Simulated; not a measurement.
# Fe4N: varying the input, part 2 of 2

Aim: change settings of a sound input for Fe4N at random, sound and unsound, see how each run ends, and step back from each failure until it runs.

DFT PBE, scalar-relativistic, plane waves, PAW for the reference; the trials change it, as their inputs show. Earlier steps stand in the parts before.

These settings were drawn at random to show what each does; none of the numbers is a converged property of the crystal.

The input of step 2, to which the differences refer:

```yaml
crystal:
  lattice:
    - [3.673673, 0.0, 0.0]
    - [0.0, 3.673673, 0.0]
    - [0.0, 0.0, 3.673673]
  atoms:
    - { symbol: Fe, position: [0.0, 0.5, 0.5], spin: 4.0 }
    - { symbol: Fe, position: [0.5, 0.5, 0.0], spin: 4.0 }
    - { symbol: Fe, position: [0.5, 0.0, 0.5], spin: 4.0 }
    - { symbol: Fe, position: [0.0, 0.0, 0.0], spin: 4.0 }
    - { symbol: "N", position: [0.5, 0.5, 0.5] }
basis:
  ecutwfc: 420
kpoints:
  mp_grid: { grid: [4, 4, 4] }
hamiltonian:
  xc: pbe
scf:
  occupations: { method: gaussian, width: 0.1 }
  lower_state_search: "off"
output:
  forces: true
  stress: true
  eigenvalues: true
  populations: true
magnetization:
  spin_polarized: true
```

## Step 9: Results

This closing draws on all 2 parts.

```
trial                                                 keys drawn  first outcome                                     set back  last run, energy against the reference (per atom)  its CPU time
    1  the wavefunction cutoff, the k-points, the density cutoff        refused  the density cutoff, the wavefunction cutoff                                            337 meV         1.8 s
    2                                 the charge, the SCF limits      converged                                         none                                                n/a         9.8 s
    3       the wavefunction cutoff, the search for lower states      converged                                         none                                          -3.89 meV          25 s
    4                      the dispersion correction, the mixing      converged                                         none                                                n/a          14 s
```

Of the 4 drawn inputs in this table 3 converged at once. Energies (at zero smearing) are compared only where functional, U, dispersion, potentials, charge, fields and number of atoms are the reference's. These settings were drawn at random to show what each does; none of the numbers is a converged property of the crystal.
